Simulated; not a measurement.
Nb3In:

```
In Nb
1.0
     1.73763   -2.32510    0.00000
     1.73763    2.32510    0.00000
     0.00000    0.00000    9.45286
In Nb
1 3
Cartesian
  0.0000 0.0000 0.0000
  1.7376 0.0000 2.4264
  0.0000 0.0000 4.7264
  1.7376 0.0000 7.0265
```

The cell comes from a database or a generator and needn't be the stable form of this composition.

Base run:

```yaml
Program: an electronic-structure code
Functional: LDA
Potentials_or_basis: all-electron LAPW, scalar-relativistic
Cutoff: 220 eV
Density_cutoff: 878 eV
Basis_error_allowed: 0.002 eV/atom
k_mesh: 10 × 10 × 3
Occupations: fermi-dirac, width 0.05 eV
Spin: no spin polarisation
```

Its results: pressure -9.2 GPa; largest force 0.231 eV/Å.

Task: The run is repeated on the same cell with these changes: functional from LDA to PBEsol. What comes out?

Result: Pressure -5.7 GPa; largest force 0.205 eV/Å.

PBEsol binds less tightly than LDA, so the same cell stands under more pressure.

Not every run made on this cell is shown here.

Wall time of the runs with 4 atoms in the input: LDA band structure, 79 s; PBEsol band structure, 95 s. They ran on 2 threads of AMD EPYC 7R43 (Zen 3). The times give a sense of scale, and aren't a controlled comparison. The hosts were shared with other jobs. The program was a development build.
